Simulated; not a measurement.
# SrRh2: how well frozen cores do, part 2 of 2

Aim: solve SrRh2 at one geometry with LAPW, all electrons, PAW on the default files and all-electron PAW on datasets made for the crystal, and see where they agree.

DFT PBE; a database cell (COD). «Crystal datasets» are all-electron PAW datasets made for this crystal.

## Step 3: PAW on the default files

The COD entry's cell or inner coordinates are ideal or old and differ from later refinements, so a difference from it is no clean test against experiment.

File input.yaml:

```yaml
crystal:
  lattice:
    - [0.0, 3.8475, 3.8475]
    - [3.8475, 0.0, 3.8475]
    - [3.8475, 3.8475, 0.0]
  atoms:
    - { symbol: Sr, position: [0.5, 0.5, 0.5] }
    - { symbol: Sr, position: [0.75, 0.75, 0.75] }
    - { symbol: Rh, position: [0.125, 0.125, 0.125] }
    - { symbol: Rh, position: [0.625, 0.125, 0.125] }
    - { symbol: Rh, position: [0.125, 0.125, 0.625] }
    - { symbol: Rh, position: [0.125, 0.625, 0.125] }
kpoints:
  mp_grid: { grid: [8, 8, 8] }
  band_path:
    path:
      - [0.0, 0.0, 0.0]
      - [0.5, 0.0, 0.5]
      - [0.625, 0.25, 0.625]
      - [0.375, 0.375, 0.75]
      - [0.0, 0.0, 0.0]
      - [0.5, 0.5, 0.5]
      - [0.5, 0.25, 0.75]
      - [0.5, 0.0, 0.5]
    npoints: 8
scf:
  occupations: { method: fermi_dirac, width: 0.08 }
hamiltonian:
  xc: pbe
  pseudopotentials: { kind: paw }
output:
  forces: true
  stress: true
  eigenvalues: true
  efg: { contact_densities: true }
  populations: true
  bader: true
  dos: { projected: true, de: 0.2, e_range: [-14, 8] }
```

Output:

```text
Sr, Rh: output.efg is read without spin–orbit coupling, which moves field gradients at and beside such atoms by some per cent and up to a factor of two; PAW files take it under magnetization.noncollinear and magnetization.spin_orbit
Engine: dft
Pseudopotentials: kind: paw
Pseudopotential: Sr, paw, valence charge 10, recommended cutoff 420 eV (normal)
Pseudopotential: Rh, paw, valence charge 17, recommended cutoff 420 eV (normal)
Functional definition: PBE
  parameter kappa = 0.804
  parameter beta = 0.06672455060314922
  exchange = pbe_x(kappa = kappa, mu = beta*pi^2/3)
  correlation = pbe_c(beta = beta)
Crystal: 6 atoms, lattice volume = 113.911 Å³
Basis set: ecut = 420 eV, 2229 PW (Γ), exchange–correlation on 80×80×80 points (8 copies of the dense FFT grid, shifted against one another)
Bands: 53, of which v1, the nominal top of the filled ones, is band 44 counted from 1 (43 counted from 0)
Symmetry: 48 space group operations
Space group: Fd-3m (ITA 227), of the structure as read, at distance tolerance 4.8e-5 Å
k-points: 29 of 512
Non-local potential: Sr, projectors of the file, l = 0: 3, l = 1: 2, l = 2: 2
Non-local potential: Rh, projectors of the file, l = 0: 3, l = 1: 2, l = 2: 2, l = 3: 1
PAW form: soft (Blöchl's): semilocal exchange-correlation on the pseudo side does not see the compensation charge
PAW one-centre angular grid: Sr, 110 points (default); XC on 64 Gauss nodes
PAW one-centre angular grid: Rh, 590 points (default); XC on 64 Gauss nodes
Initial density: superposition of atomic densities (neutral atoms: chi_scale 0, normalization atom), corrected by the library's trained network
Initial wavefunctions: pseudopotential atomic-orbital guess
Functional: x = pbe(κ = 0.804, μ = 0.2195149727645171), c = pbe(β = 0.06672455060314922)
SCF iter   1: F=—  HF=-32701.487491 eV  |F-HF|=—  |Δ(HF+E_count)|=         —  Δρ=1.42e-2  dr2=1.58e-1  ethr=1.77e-3  ⟨swp⟩=8.1  Hψ=6600  notcnv=0  defer=17
preconditioner: auto → Kerker (q_TF=auto, 2.613 Å⁻¹)  [metal: Δε(μ)=0.006 eV  Ē_g=7.925 eV  σ=0.080 eV  W_gap=0.02  n_scr=26 (ndim 8)  ℏωp=25.1 eV  f_vac=0.000  D(μ)=6.33/eV (n_scr^D=58)]
SCF iter   2: F=—  HF=-32701.474006 eV  |F-HF|=—  |Δ(HF+E_count)|=   1.35e-2  Δρ=5.97e-3  dr2=1.92e-2  ethr=1.80e-4  ⟨swp⟩=1.3  Hψ=1779  notcnv=0  defer=25
SCF iter   3: F=—  HF=-32701.472659 eV  |F-HF|=—  |Δ(HF+E_count)|=   1.35e-3  Δρ=1.15e-3  dr2=7.17e-4  ethr=2.18e-5  ⟨swp⟩=2.0  Hψ=1897  notcnv=0  defer=25
SCF iter   4: F=—  HF=-32701.472756 eV  |F-HF|=—  |Δ(HF+E_count)|=   9.72e-5  Δρ=1.86e-4  dr2=1.42e-5  ethr=8.14e-7  ⟨swp⟩=2.1  Hψ=2117  notcnv=0  defer=25
SCF iter   5: F=—  HF=-32701.472763 eV  |F-HF|=—  |Δ(HF+E_count)|=   7.41e-6  Δρ=4.28e-5  dr2=3.24e-6  ethr=1.62e-8  ⟨swp⟩=2.3  Hψ=2728  notcnv=0  defer=25
SCF iter   6: F=—  HF=-32701.472763 eV  |F-HF|=—  |Δ(HF+E_count)|=   2.73e-7  Δρ=7.74e-6  dr2=1.66e-7  ethr=3.68e-9  ⟨swp⟩=2.0  Hψ=1968  notcnv=0  defer=25
SCF iter   7: F=-32701.472763 eV  HF=-32701.472763 eV  |F-HF|=2.57e-8  |Δ(HF+E_count)|=   3.27e-8  Δρ=3.42e-6  dr2=3.28e-8  ethr=1.14e-10  ⟨swp⟩=9.1  Hψ=5918  notcnv=0
SCF 1 converged in 7 iterations: F = -32701.472763 eV  dr2 = 3.28e-8
NSCF: frozen V_eff on 57 k-points
SCF converged after 7 iterations
Free energy (F): -32701.472763 eV
Harris-Foulkes:  -32701.472763 eV  (|F-HF|=2.57e-8)
Internal energy: -32701.333953 eV  (E = F + TS)
E sigma→0 (E₀):  -32701.403358 eV
Entropy (-TS):   -0.138810 eV (-23.135 meV/atom)
Fermi energy:    15.285886 eV
--- Per-component energies (eV) ---
  E_band       = -781.488369
  E_kinetic    = 2791.983441
  E_local      = -9945.303619  (includes V_loc(G=0)·N_el)
  E_nonlocal   = 1831.739874
  E_hartree    = 3576.028680
  E_xc         = -1235.641141
  E_vxc        = -1440.053891  (∫ρ·V_xc dr)
  E_paw        = -19740.712831  (= ΣΔE_a)
  E_vpaw       = -1171.900577  (= ΣTr[D̂ρ^β])
  E_aug_tail   = 0.003452  (compensation charges beyond the density's cutoff)
  E_ewald      = -9979.431809
  E_smearing   = -0.138810  (= −TS)
  E_closure    = -0.000000  (closes the sum)
  Σ components = -32701.472763   (vs F -32701.472763, Δ=0.00e0)
--- Forces (eV/Å), atoms counted from 1 ---
  atom   1  Sr     0.00000000     0.00000000    -0.00000000
  atom   2  Sr     0.00000000    -0.00000000     0.00000000
  atom   3  Rh     0.00000000    -0.00000000    -0.00000000
  atom   4  Rh     0.00000000    -0.00000000    -0.00000000
  atom   5  Rh     0.00000000    -0.00000000     0.00000000
  atom   6  Rh     0.00000000    -0.00000000     0.00000000
  max |Σ_I F_I| component: 1.16e-18 eV/Å
--- Stress (GPa, compression-positive) ---
        2.571904       0.000000      -0.000000
       -0.000000       2.571904      -0.000000
        0.000000      -0.000000       2.571904
  P = ⅓ Tr σ = 2.5719 GPa (25.719 kbar)
--- PAW observables at the nuclei: V_zz in 10²¹ V/m², potentials from the cell's mean, atoms counted from 1 ---
  atom   1  Sr V_zz =    +0.000000   η = 0.0000   by run symmetry: forbidden
            electrostatic potential = -5517.483804 V   contact ρ = 401077.779283 e/Å³
  atom   2  Sr V_zz =    +0.000000   η = 0.0000   by run symmetry: forbidden
            electrostatic potential = -5517.483804 V   contact ρ = 401077.779283 e/Å³
  atom   3  Rh V_zz =    -0.465830   η = 0.0000   by run symmetry: allowed
            electrostatic potential = -7023.302159 V   contact ρ = 789896.455195 e/Å³
  atom   4  Rh V_zz =    -0.465830   η = 0.0000   by run symmetry: allowed
            electrostatic potential = -7023.302159 V   contact ρ = 789896.455195 e/Å³
  atom   5  Rh V_zz =    -0.465830   η = 0.0000   by run symmetry: allowed
            electrostatic potential = -7023.302159 V   contact ρ = 789896.455195 e/Å³
  atom   6  Rh V_zz =    -0.465830   η = 0.0000   by run symmetry: allowed
            electrostatic potential = -7023.302159 V   contact ρ = 789896.455195 e/Å³
--- Band table (eV; the first three rows and the last of 29) ---
  k-point 0: bands = ["-62.4455", "-62.3797", "-62.3797", "-62.3797", "-30.8449", "-30.4709", "-30.4709", "-30.4709", "-30.2888", "-30.2888", "-30.1636", "-30.1636", "-30.1636", "-30.0980", "-30.0980", "-30.0980", "-18.9461", "-18.7377", "-1.3011", "-1.3011", "-1.3011", "-0.7771", "-0.7771", "-0.7771", "9.4834", "11.0243", "11.4046", "11.4046", "11.4046", "12.2888", "12.2888", "12.8462", "12.8462", "12.8462", "14.8783", "14.8783", "14.8783", "14.9540", "14.9540", "14.9540", "15.0292", "15.0292", "16.4714", "16.4714", "16.7967", "16.7967", "16.7967", "17.1433", "17.1433", "17.1433", "17.6141", "19.6022", "19.6022"]
  k-point 1: bands = ["-62.4436", "-62.3816", "-62.3797", "-62.3797", "-30.8317", "-30.4721", "-30.4659", "-30.4659", "-30.2858", "-30.2858", "-30.1766", "-30.1656", "-30.1656", "-30.1042", "-30.1042", "-30.0980", "-18.9399", "-18.7437", "-1.3084", "-1.3084", "-1.2976", "-0.7869", "-0.7680", "-0.7680", "9.6245", "11.1491", "11.4557", "11.4792", "11.4792", "12.3342", "12.3342", "12.7739", "12.8636", "12.8636", "14.7015", "14.7628", "14.7628", "14.8440", "14.8440", "14.9428", "15.0037", "15.0037", "16.0880", "16.0880", "16.7459", "16.7967", "16.9315", "16.9315", "17.2771", "17.6192", "17.6192", "19.5078", "19.5078"]
  k-point 2: bands = ["-62.4386", "-62.3866", "-62.3797", "-62.3797", "-30.7970", "-30.4760", "-30.4537", "-30.4537", "-30.2760", "-30.2760", "-30.2098", "-30.1738", "-30.1738", "-30.1188", "-30.1188", "-30.0979", "-18.9231", "-18.7600", "-1.3250", "-1.3250", "-1.3028", "-0.7943", "-0.7471", "-0.7471", "9.9918", "11.4646", "11.6326", "11.6670", "11.6670", "12.4759", "12.4759", "12.6162", "12.9420", "12.9420", "14.2328", "14.4057", "14.4057", "14.6095", "14.6095", "14.9161", "14.9811", "14.9811", "15.4891", "15.4891", "15.5415", "16.7965", "17.2522", "17.5223", "17.5223", "18.1113", "18.1113", "19.2947", "19.2947"]
  k-point 28: bands = ["-62.4127", "-62.4127", "-62.3797", "-62.3797", "-30.6200", "-30.6200", "-30.3956", "-30.3956", "-30.2690", "-30.2690", "-30.2262", "-30.2262", "-30.1663", "-30.1663", "-30.1402", "-30.1402", "-18.8410", "-18.8410", "-1.4322", "-1.4322", "-1.0422", "-1.0422", "-0.6449", "-0.6449", "11.6300", "11.6300", "12.2254", "12.2254", "12.5640", "12.5640", "12.6789", "12.6789", "13.3486", "13.3486", "13.4043", "13.4043", "13.8374", "13.8374", "13.9005", "13.9005", "14.6194", "14.6194", "14.6432", "14.6432", "15.4816", "15.4816", "16.8666", "16.8666", "19.1022", "19.1022", "19.4122", "19.4122", "20.6232"]
--- Löwdin populations: 6 sites ---
  site symbol       q [e]
     0     Sr      8.5199
     1     Sr      8.5199
     2     Rh     17.4843
     3     Rh     17.4843
     4     Rh     17.4843
     5     Rh     17.4843
  spilling = 0.011626 (of n_electrons = 88.000000)
--- Bader charges: 6 sites ---
  site symbol  charge [e]  shift [e]
     0     Sr      1.2232     0.0000
     1     Sr      1.2232     0.0000
     2     Rh     -0.6116     0.0000
     3     Rh     -0.6116     0.0000
     4     Rh     -0.6116     0.0000
     5     Rh     -0.6116     0.0000
  estimated error of the sums over rays = 2.0e-4 e
```

Run time: 20 s. Hardware: 2 threads, shared host.

Result: pressure 2.57 GPa; no gap; Vzz Sr1 0 (by symmetry or below 0.004), Rh3 -0.47 (η = 0.00) (10²¹ V/m²).

```csv
atom,Bader charge (e),basin volume (Å³)
Sr1,+1.22,16.73
Rh3,-0.61,20.11
```

## Step 4: All-electron PAW on datasets made for the crystal

input.yaml: that of step 3 with these lines changed.

```diff
@@ -29,3 +29,3 @@
   xc: pbe
-  pseudopotentials: { kind: paw }
+  pseudopotentials: { kind: all_electron, datasets: crystal }
 output:
@@ -35,4 +35 @@
   efg: { contact_densities: true }
-  populations: true
-  bader: true
-  dos: { projected: true, de: 0.2, e_range: [-14, 8] }
```

Output:

```text
hamiltonian.pseudopotentials.datasets: crystal makes datasets for this crystal and solves the spheres of its atoms anew in each pass: cutoff 260.0 eV, the density's 1040.0 eV; for an error of 0.50 meV an atom under PBE, 3.0 meV for the cell; an energy difference from a run of another recipe may be off by several times the error for the cell, under r2SCAN by more, where some 0.1 meV an atom stays at smaller errors; Sr in spheres of 1.376 Å, 10 of its electrons in bands; Rh in spheres of 1.360 Å, 17 of its electrons in bands
Sr, Rh: output.efg is read without spin–orbit coupling, which moves field gradients at and beside such atoms by some per cent and up to a factor of two; PAW files take it under magnetization.noncollinear and magnetization.spin_orbit
[... 2 set-up lines as earlier in the session ...]
Pseudopotential: Sr, paw, valence charge 10, recommended cutoff 260 eV (normal), Koelling and Harmon's equation, gaussian nucleus
Pseudopotential: Rh, paw, valence charge 17, recommended cutoff 260 eV (normal), Koelling and Harmon's equation, gaussian nucleus
[... 5 set-up lines as earlier in the session ...]
Crystal: 6 atoms, lattice volume = 113.911 Å³
Basis set: ecut = 260 eV, 1067 PW (Γ), exchange–correlation on 60×60×60 points (8 copies of the dense FFT grid, shifted against one another)
Bands: 53, of which v1, the nominal top of the filled ones, is band 44 counted from 1 (43 counted from 0)
[... 2 set-up lines as earlier in the session ...]
k-points: 29 of 512
Non-local potential: Sr, projectors of the file, l = 0: 2, l = 1: 2, l = 2: 2
Non-local potential: Rh, projectors of the file, l = 0: 2, l = 1: 2, l = 2: 2
[... 1 set-up line as earlier in the session ...]
PAW one-centre angular grid: Sr, 110 points (default); XC on its mesh's 1893 points in the sphere
PAW one-centre angular grid: Rh, 590 points (default); XC on its mesh's 1875 points in the sphere
Initial density: superposition of atomic densities (neutral atoms: chi_scale 0, normalization atom)
[... 2 set-up lines as earlier in the session ...]
iter 1 solved again at ethr=1.53e-2 eV; its pass at ethr=1.00e-1 eV (dr2=1.35e1 eV) is discarded
SCF iter   1: F=—  HF=-693791.087147 eV  |F-HF|=—  |Δ(HF+E_count)|=         —  Δρ=1.04e-1  dr2=1.40e1  ethr=1.53e-2  ⟨swp⟩=2.1  Hψ=7655  notcnv=0
preconditioner: auto → Kerker (q_TF=auto, 2.613 Å⁻¹)  [metal: Δε(μ)=0.021 eV  Ē_g=7.777 eV  σ=0.080 eV  W_gap=0.07  n_scr=26 (ndim 8)  ℏωp=25.1 eV  f_vac=0.000  D(μ)=7.06/eV (n_scr^D=64)]
iter 2 solved again at ethr=6.68e-4 eV; its pass at ethr=1.53e-2 eV (dr2=5.88e-1 eV) is discarded
SCF iter   2: F=—  HF=-693788.983806 eV  |F-HF|=—  |Δ(HF+E_count)|=    2.10e0  Δρ=2.41e-2  dr2=4.98e-1  ethr=6.68e-4  ⟨swp⟩=3.9  Hψ=6675  notcnv=0  defer=3
eigensolver tolerance schedule: the retry pair's looser diagonalisation over-reported the residual by 0.18 of it (diagonalisation noise at 0.19 of the residual, at the tolerance the schedule requests for it); recorded, not acted on — ethr = c·dr2/N_el stays at c = 1.0e-1
SCF iter   3: F=—  HF=-693788.715568 eV  |F-HF|=—  |Δ(HF+E_count)|=   2.68e-1  Δρ=1.14e-2  dr2=1.10e-1  ethr=5.66e-4  ⟨swp⟩=2.0  Hψ=2978  notcnv=0  defer=1
SCF iter   4: F=—  HF=-693788.862364 eV  |F-HF|=—  |Δ(HF+E_count)|=   1.47e-1  Δρ=1.28e-2  dr2=2.72e-1  ethr=1.25e-4  ⟨swp⟩=3.7  Hψ=4050  notcnv=0
SCF iter   5: F=—  HF=-693788.865520 eV  |F-HF|=—  |Δ(HF+E_count)|=   3.16e-3  Δρ=3.03e-3  dr2=2.70e-2  ethr=1.25e-4  ⟨swp⟩=3.0  Hψ=3276  notcnv=0
SCF iter   6: F=—  HF=-693788.867657 eV  |F-HF|=—  |Δ(HF+E_count)|=   2.14e-3  Δρ=1.22e-3  dr2=3.13e-3  ethr=3.07e-5  ⟨swp⟩=3.0  Hψ=3038  notcnv=0
SCF iter   7: F=—  HF=-693788.867358 eV  |F-HF|=—  |Δ(HF+E_count)|=   2.99e-4  Δρ=6.21e-4  dr2=8.39e-4  ethr=3.55e-6  ⟨swp⟩=2.9  Hψ=3367  notcnv=0
SCF iter   8: F=—  HF=-693788.867267 eV  |F-HF|=—  |Δ(HF+E_count)|=   9.13e-5  Δρ=1.07e-4  dr2=2.11e-5  ethr=9.54e-7  ⟨swp⟩=3.1  Hψ=3309  notcnv=0
SCF iter   9: F=—  HF=-693788.867265 eV  |F-HF|=—  |Δ(HF+E_count)|=   1.98e-6  Δρ=3.19e-5  dr2=9.83e-7  ethr=2.39e-8  ⟨swp⟩=3.5  Hψ=3606  notcnv=0
SCF iter  10: F=-693788.867265 eV  HF=-693788.867265 eV  |F-HF|=4.31e-9  |Δ(HF+E_count)|=   8.32e-8  Δρ=4.17e-6  dr2=1.96e-8  ethr=1.12e-9  ⟨swp⟩=3.0  Hψ=3326  notcnv=0
SCF 1 converged in 10 iterations: F = -693788.867264 eV  dr2 = 1.96e-8
  Residual-converged pass: ⟨swp⟩=4.1  Hψ=4506  notcnv=0  max |occ|·‖R‖ = 6.0e-6 eV (tolerance 6.7e-6 eV)  dr2=2.07e-8  dr2_onsite=2.05e-8  max |Δocc| = 9.2e-10
NSCF: frozen V_eff on 57 k-points
SCF converged after 10 iterations
Free energy (F): -693788.867264 eV
Harris-Foulkes:  -693788.867264 eV  (|F-HF|=4.31e-9)
Internal energy: -693788.728389 eV  (E = F + TS)
E sigma→0 (E₀):  -693788.797826 eV
Entropy (-TS):   -0.138875 eV (-23.146 meV/atom)
Past the cutoff: the bands carry plane waves up to 1.75 times it, of which those up to 1.5 times it add -0.000511 eV an atom, each by itself; the spheres take 0.000314 eV an atom off the energy for waves past 1.75 times it
By the cutoff:   a pressure is off by up to 0.007 GPa (1.2 times the spheres' own share and the shells' term, over an atom's volume, and 0.004 GPa: a bound that held against runs at twice the plane waves)
Past the cutoffs: a stress includes 0.0011 GPa for waves and charges beyond them, in addition to the slope of what the spheres take
In the spheres:  the bands' charges fall short by 1.4e-6 e at most (sound up to 1e-3)
Fermi energy:    17.206463 eV
--- Per-component energies (eV) ---
  The terms above E_closure are by the made datasets' own strengths, without shells solved beside the bands.
--- Forces (eV/Å), atoms counted from 1 ---
  atom   1  Sr     0.00000000    -0.00000000     0.00000000
  atom   2  Sr    -0.00000000    -0.00000000     0.00000000
  atom   3  Rh     0.00000000    -0.00000000     0.00000000
  atom   4  Rh     0.00000000     0.00000000     0.00000000
  atom   5  Rh     0.00000000    -0.00000000    -0.00000000
  atom   6  Rh     0.00000000     0.00000000     0.00000000
  max |Σ_I F_I| component: 8.10e-18 eV/Å
--- Stress (GPa, compression-positive) ---
        2.564013      -0.000000       0.000000
       -0.000000       2.564013      -0.000000
       -0.000000       0.000000       2.564013
  P = ⅓ Tr σ = 2.5640 GPa (25.640 kbar)
--- PAW observables at the nuclei: V_zz in 10²¹ V/m², potentials from the cell's mean, atoms counted from 1 ---
  atom   1  Sr V_zz =    -0.000000   η = 0.0000   by run symmetry: forbidden
            electrostatic potential = -5517.406476 V   contact ρ = 401147.824702 e/Å³
  atom   2  Sr V_zz =    -0.000000   η = 0.0000   by run symmetry: forbidden
            electrostatic potential = -5517.406476 V   contact ρ = 401147.824702 e/Å³
  atom   3  Rh V_zz =    -0.637092   η = 0.0000   by run symmetry: allowed
            electrostatic potential = -7023.358765 V   contact ρ = 789925.878448 e/Å³
  atom   4  Rh V_zz =    -0.637092   η = 0.0000   by run symmetry: allowed
            electrostatic potential = -7023.358765 V   contact ρ = 789925.878448 e/Å³
  atom   5  Rh V_zz =    -0.637092   η = 0.0000   by run symmetry: allowed
            electrostatic potential = -7023.358765 V   contact ρ = 789925.878448 e/Å³
  atom   6  Rh V_zz =    -0.637092   η = 0.0000   by run symmetry: allowed
            electrostatic potential = -7023.358765 V   contact ρ = 789925.878448 e/Å³
--- Band table (eV; the first three rows and the last of 29) ---
  k-point 0: bands = ["-60.5295", "-60.4638", "-60.4638", "-60.4638", "-28.9203", "-28.5487", "-28.5487", "-28.5487", "-28.3713", "-28.3713", "-28.2432", "-28.2432", "-28.2432", "-28.1803", "-28.1803", "-28.1803", "-17.0262", "-16.8179", "0.6195", "0.6195", "0.6195", "1.1432", "1.1432", "1.1432", "11.4062", "12.9463", "13.3257", "13.3257", "13.3257", "14.2095", "14.2095", "14.7658", "14.7658", "14.7658", "16.8013", "16.8013", "16.8013", "16.8739", "16.8739", "16.8739", "16.9498", "16.9498", "18.3905", "18.3905", "18.7183", "18.7183", "18.7183", "19.0621"]
  k-point 1: bands = ["-60.5276", "-60.4657", "-60.4638", "-60.4638", "-28.9071", "-28.5497", "-28.5436", "-28.5436", "-28.3683", "-28.3683", "-28.2564", "-28.2453", "-28.2453", "-28.1866", "-28.1866", "-28.1803", "-17.0200", "-16.8239", "0.6122", "0.6122", "0.6230", "1.1335", "1.1524", "1.1524", "11.5470", "13.0710", "13.3768", "13.4002", "13.4002", "14.2549", "14.2549", "14.6934", "14.7831", "14.7831", "16.6241", "16.6836", "16.6836", "16.7657", "16.7657", "16.8626", "16.9241", "16.9241", "18.0083", "18.0083", "18.6651", "18.7182", "18.8509", "18.8509"]
  k-point 2: bands = ["-60.5226", "-60.4707", "-60.4638", "-60.4638", "-28.8724", "-28.5528", "-28.5312", "-28.5312", "-28.3584", "-28.3584", "-28.2903", "-28.2540", "-28.2540", "-28.2010", "-28.2010", "-28.1803", "-17.0033", "-16.8402", "0.5956", "0.5956", "0.6178", "1.1262", "1.1733", "1.1733", "11.9138", "13.3860", "13.5538", "13.5879", "13.5879", "14.3963", "14.3963", "14.5356", "14.8614", "14.8614", "16.1546", "16.3254", "16.3254", "16.5309", "16.5309", "16.8357", "16.9016", "16.9016", "17.4099", "17.4099", "17.4611", "18.7181", "19.1721", "19.4416"]
  k-point 28: bands = ["-60.4967", "-60.4967", "-60.4638", "-60.4638", "-28.6953", "-28.6953", "-28.4718", "-28.4718", "-28.3509", "-28.3509", "-28.3084", "-28.3084", "-28.2478", "-28.2478", "-28.2225", "-28.2225", "-16.9211", "-16.9211", "0.4884", "0.4884", "0.8783", "0.8783", "1.2755", "1.2755", "13.5503", "13.5503", "14.1459", "14.1459", "14.4835", "14.4835", "14.5997", "14.5997", "15.2680", "15.2680", "15.3240", "15.3240", "15.7566", "15.7566", "15.8203", "15.8203", "16.5388", "16.5388", "16.5646", "16.5646", "17.4022", "17.4022", "18.7869", "18.7869"]
```

It took 36 s on 2 threads, shared host.

This run gives: pressure 2.56 GPa; no gap; Vzz Sr1 0 (by symmetry or below 0.004), Rh3 -0.64 (η = 0.00) (10²¹ V/m²).

```
atom  contact density (e/Å³)
 Sr1                401147.8
 Rh3                789925.9
```

## Step 5: Side by side

| method | pressure (GPa) | Vzz Rh3 (10²¹ V/m²) | SCF cycles, all passes |
| --- | --- | --- | --- |
| LAPW | 2.56 | – | 11 |
| PAW | 2.57 | -0.47 | 7 |
| crystal datasets | 2.56 | -0.64 | 10 |

## Step 6: What came out

This closing draws on all 2 parts.

```
           quantity                                           value
           pressure  LAPW 2.56, PAW 2.57, crystal datasets 2.56 GPa
         gap (LAPW)                                            none
Bader charges (PAW)                          Sr1 +1.22, Rh3 -0.61 e
```

At this geometry the cell is under compression of 2.6 GPa, so it would expand if let go. Bands cross the Fermi level: the crystal is a metal at this level. Within 0.3 eV of the Fermi level the largest projected share is Rh 4d (92 %). The projection holds only the free atom's occupied shells (Sr 5s, Rh 5s, Rh 4d in this range). The field gradient at Rh3, the largest by crystal datasets, is -0.47 by PAW and -0.64 by crystal datasets (10²¹ V/m²); frozen cores can miss part of the core's response. Spin–orbit coupling is left out, which moves gradients at and beside heavy atoms by some per cent and at worst by a factor of two. In pressure, PAW differs from LAPW by less than 0.01 GPa. LAPW took about 6 times as long as PAW (2 min against 20 s, on a shared host and with the outputs that each input asks for).
